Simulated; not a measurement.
**Cs2PtH6 in 5 trial structures**

Cs2PtH6 was placed in 5 structures, taken from a database of computed structures, borrowed from other compounds or built from prototypes, and relaxed with PBEsol and then r2SCAN+rVV10, symmetry kept. Energies are static, from a final single point; gaps are the least over its mesh and special points. Computed values for non-magnetic cells; some structures come from databases, others from prototypes and may be hypothetical.

```
                        start  ends in  volume (Å³/atom)  energy, r2SCAN+rVV10 (meV/atom)  gap, r2SCAN+rVV10 (eV)  shaken (PBEsol)
database cell Fm-3m (9 atoms)    Fm-3m             19.35                                0                    4.08       not tested
       Yb2Ge6Pd type (No. 38)     Amm2             16.86                              461               unsettled       not tested
       In2Ni6C type (No. 123)   P4/mmm             15.34                              499                   metal       not tested
       Ce2Ge6Pd type (No. 38)     Amm2             15.96                              480                   metal       not tested
       Ti2Si6Mo type (No. 21)     Cmmm             20.73                              211                    2.32       not tested
```
Energies count from the lowest cell; the last column tells what a randomly displaced small cell does when relaxed without symmetry, which tests only the distortions that fit it.

Of the symmetric cells the lowest is the one started from database cell Fm-3m (9 atoms), which ends in Fm-3m (No. 225), 211 meV an atom below the next (Ti2Si6Mo type (No. 21)). Other structures, not tried here, could lie lower.

The cells in order of energy (the first three):
- database cell Fm-3m (9 atoms): Fm-3m, 19.35 Å³ an atom. Cs is surrounded by 12 H at 3.19 Å; H is surrounded by 1 Pt at 1.64 Å and 4 Cs at 3.19 Å; Pt is surrounded by 6 H at 1.64 Å.
- Ti2Si6Mo type (No. 21): Cmmm, 20.73 Å³ an atom. Cs is surrounded by 8 H at 2.82–3.80 Å; H is surrounded by 1 H at 0.76 Å and 4 Cs at 3.80 Å; H is surrounded by 1 Pt at 1.64 Å and 2 Cs at 2.82–2.83 Å; Pt is surrounded by 4 H at 1.64 Å.
- Yb2Ge6Pd type (No. 38): Amm2, 16.86 Å³ an atom. Cs is surrounded by 10 H at 2.81–3.45 Å; Cs is surrounded by 10 H at 2.99–3.31 Å; H is surrounded by 1 H at 1.64 Å and 2 Pt at 1.78 Å and 2 Cs at 2.99 Å; H is surrounded by 1 H at 1.64 Å and 2 Pt at 2.06 Å and 2 Cs at 3.31 Å; H is surrounded by 6 Cs at 2.99–3.14 Å; H is surrounded by 1 Pt at 1.61 Å and 4 Cs at 2.99 Å; H is surrounded by 1 H at 0.76 Å and 2 Cs at 2.81 Å; H is surrounded by 1 H at 0.76 Å and 4 Cs at 3.31–3.45 Å (further sites aren't listed).

The lowest symmetric cell:
```yaml
crystal:
  lattice:
    - [0.00000, 4.43233, 4.43233]
    - [4.43233, 0.00000, 4.43233]
    - [4.43233, 4.43233, 0.00000]
  atoms:
    - { symbol: Cs, position: [0.75000, 0.75000, 0.75000] }
    - { symbol: Cs, position: [0.25000, 0.25000, 0.25000] }
    - { symbol: H, position: [0.81476, 0.81476, 0.18524] }
    - { symbol: H, position: [0.18524, 0.81476, 0.18524] }
    - { symbol: H, position: [0.81476, 0.18524, 0.18524] }
    - { symbol: H, position: [0.18524, 0.18524, 0.81476] }
    - { symbol: H, position: [0.81476, 0.18524, 0.81476] }
    - { symbol: H, position: [0.18524, 0.81476, 0.81476] }
    - { symbol: Pt, position: [0.00000, 0.00000, 0.00000] }
```

No spin-orbit coupling is included; it can move band edges with weight on the heavy atoms by tenths of an eV.

Wall time of the runs with 9 atoms in the input: r2SCAN+rVV10 single point (5 runs), 8.7 to 37 s each; r2SCAN+rVV10 relaxation (5 runs), 19 s to 5.8 min each; PBEsol relaxation (5 runs), 4.1 s to 4.7 min each. They ran on 4 threads of various Arm Neoverse and Intel Xeon processors. Launch command: `dft run input.yaml --threads 4 --pin off --max-ram 4608MiB --backend cpu --events-out ev --progress --plain --runs-dir out`. Each time covers all that its run computed. The hosts were shared, and the program was a development build.
